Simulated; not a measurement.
N on an O site in ZrO₂

The calculation used DFT PBEsol, scalar-relativistic, plane waves, PAW. (420 eV cutoff, 2×2×2 k-mesh, shifted by half a step, Gaussian smearing of 0.01 eV, collinear spin in charge 0 alone)

Host crystal, relaxed:

```yaml
crystal:
  lattice:
    - [5.12822, 0.00000, -0.00739]
    - [0.00000, 5.21127, 0.00000]
    - [-0.87703, 0.00000, 5.22230]
  atoms:
    - { symbol: Zr, position: [0.72281, 0.95676, 0.79061] }
    - { symbol: Zr, position: [0.72281, 0.54324, 0.29061] }
    - { symbol: Zr, position: [0.27719, 0.45676, 0.70939] }
    - { symbol: Zr, position: [0.27719, 0.04324, 0.20939] }
    - { symbol: O, position: [0.07003, 0.16343, 0.84124] }
    - { symbol: O, position: [0.07003, 0.33657, 0.34124] }
    - { symbol: O, position: [0.55139, 0.25773, 0.02034] }
    - { symbol: O, position: [0.44861, 0.75773, 0.47966] }
    - { symbol: O, position: [0.55139, 0.24227, 0.52034] }
    - { symbol: O, position: [0.44861, 0.74227, 0.97966] }
    - { symbol: O, position: [0.92997, 0.66343, 0.65876] }
    - { symbol: O, position: [0.92997, 0.83657, 0.15876] }
```

Supercell of 48 atoms, rows in host cell vectors: -1 -1 -1; 1 -1 1; -1 1 1. Atoms relax at the host's cell, keeping the symmetry that the supercell leaves at the site. The cell is small, so energies carry finite-size errors of tenths of an eV. The host's Kohn–Sham gap is 3.59 eV. Atoms are taken from and returned to the elements' standard states. Charged cells are corrected for image charges with the computed static dielectric tensor (mean 20.5) and aligned with the host's potential at far atoms (alignment terms reach 0.06 eV). No band-filling term is added, and the Fermi level counts from the host's valence band top.

Defect: N on an O site set at (0.070, 0.163, 0.841) of the host cell. Before relaxation its nearest neighbours are 1 Zr at 2.05 Å, 1 Zr at 2.06 Å, 1 Zr at 2.15 Å.

| charge | E_f at the valence band top (eV) | over the neutral state (eV) | moment (μB) | largest move (Å) | atoms near the site |
| --- | --- | --- | --- | --- | --- |
| +1 | 5.55 | 0.04 | 0.00 | 0.12 | 2 Zr at 2.13 Å, 1 Zr at 2.26 Å, 2 O at 2.62 Å, 1 O at 2.63 Å, 1 O at 2.75 Å, 1 O at 2.77 Å |
| 0 | 5.51 | 0.00 | 1.00 | 0.09 | 2 Zr at 2.10 Å, 1 Zr at 2.19 Å, 1 O at 2.60 Å, 1 O at 2.63 Å |
| -1 | 6.41 | 0.90 | 0.00 | 0.09 | 1 Zr at 2.00 Å, 1 Zr at 2.02 Å, 1 Zr at 2.09 Å |

Among the charges computed the stable one is 0 at the valence band top, changing to -1 at 0.90 eV. Other sites of the defect weren't tried.

Time and hardware: 7 of the runs behind this (inputs of 2 to 48 atoms) took 1.2 s to 6.8 min of wall time each (median 12 s), on 4 threads of Arm Neoverse V2 (where recorded). For example: PBEsol single point, 12 s; PBEsol relaxation (3 runs), 2.6 to 6.8 min each. Launch command of the longest: `dft run input.yaml --threads 4 --pin off --max-ram 10240MiB --backend cpu --events-out ev --progress --plain --runs-dir out`. The times give a sense of scale, and aren't a controlled comparison. Some machines were shared with other jobs. The program was a development build.
